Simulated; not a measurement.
Runs of the program on NaCl. The structure is cubic, space group Fm-3m (No. 225). Conventional cell: a = 5.588 Å, b = 5.588 Å, c = 5.588 Å, α = 90.00°, β = 90.00°, γ = 90.00°. Cl (site symmetry m-3m) has 6 Na at 2.79 Å as nearest neighbours. Na (site symmetry m-3m) is surrounded by 6 Cl at 2.79 Å. The cell is a database's computed one.

| task | level | potentials or basis | cell | k mesh | cutoff (eV) | smearing | basis error allowed | gap on the mesh (eV) | pressure (GPa) | relaxed volume (Å³/atom) |
| --- | --- | --- | --- | --- | --- | --- | --- | --- | --- | --- |
| elastic constants | PBE | all-electron LAPW, scalar-relativistic | as given | 6 × 6 × 6 | 181 | fermi-dirac 0.05 eV | 0.001 eV/atom | 5.22 | 1.6 | - |
| Born charges and dielectric tensor | PBE | all-electron PAW datasets made for the crystal | as given | 8 × 8 × 8 | 200 | fixed | - | 5.22 | - | - |
| relaxation of cell and atoms | revPBE | all-electron LAPW, scalar-relativistic | relaxed | 8 × 8 × 8 | - | fermi-dirac 0.05 eV | 0.001 eV/atom | 5.04 | 0.0 | 24.73 |
| phonons | LDA | all-electron LAPW, scalar-relativistic | as given | 6 × 6 × 6 | 180 | fermi-dirac 0.05 eV | 0.001 eV/atom | 4.80 | - | - |
| relaxation of cell and atoms | RPBE+D3(BJ) | all-electron LAPW, scalar-relativistic | relaxed | 8 × 8 × 8 | - | fermi-dirac 0.05 eV | 0.001 eV/atom | 6.46 | 0.0 | 17.84 |
| single point | PBE | all-electron LAPW, scalar-relativistic | as given | 8 × 8 × 8 | 169 | gaussian 0.023 eV | 0.001 eV/atom | 5.22 | 1.6 | - |
| Born charges and dielectric tensor | PBEsol | all-electron PAW datasets made for the crystal | as given | 8 × 8 × 8 | 200 | fixed | - | 5.04 | - | - |
| single point | PBE | all-electron LAPW, scalar-relativistic | as given | 8 × 8 × 8 | 169 | gaussian 0.03 eV | 0.001 eV/atom | 5.22 | 1.6 | - |
| single point | PBE | all-electron LAPW, scalar-relativistic | as given | 6 × 6 × 6 | 155 | fermi-dirac 0.06 eV | 0.002 eV/atom | 5.22 | 1.6 | - |
| elastic constants | LDA | all-electron LAPW, scalar-relativistic | as given | 6 × 6 × 6 | 180 | fermi-dirac 0.05 eV | 0.001 eV/atom | 4.80 | (a) | - |
| single point | PBE | all-electron LAPW, scalar-relativistic | as given | 6 × 6 × 6 | 141 | fermi-dirac 0.02 eV | 0.004 eV/atom | 5.22 | 1.6 | - |
| band structure | BLYP | all-electron LAPW, scalar-relativistic | as given | 8 × 8 × 8 | 169 | fermi-dirac 0.05 eV | 0.001 eV/atom | (b) | 2.5 | - |

Alike in all rows: no spin polarisation.

Task: Fill in the values left out.

Result: (a) -1.8; (b) 5.25.

Caveats: the program warned that the printed levels may be off, so bands, gaps and densities of states are rough (some runs); the volume moved by over 15 % (some runs).

A k mesh can miss the band edges.

The runs don't all hold the same shells in valence.

Timing: 12 timed runs behind this took 1.8 to 17 s of wall time each (median 9.9 s), on one thread of Arm Neoverse V1. Of these: PBE single point (4 runs, 2 atoms), 1.8 to 3.5 s each; BLYP band structure (2 atoms), 5.9 s; LDA phonon run, 9.5 s; RPBE+D3(BJ) cell relaxation (2 atoms), 12 s; LDA elastic-constant run (2 atoms), 16 s; PBE elastic-constant run (2 atoms), 17 s. Launch command: `dft run input.yaml --threads 1 --pin off --max-ram 3072MiB --backend cpu --events-out ev --progress --plain --runs-dir out`. The times give a sense of scale, and aren't a controlled comparison. The hosts were shared, so the times are rough. The program was a development build.
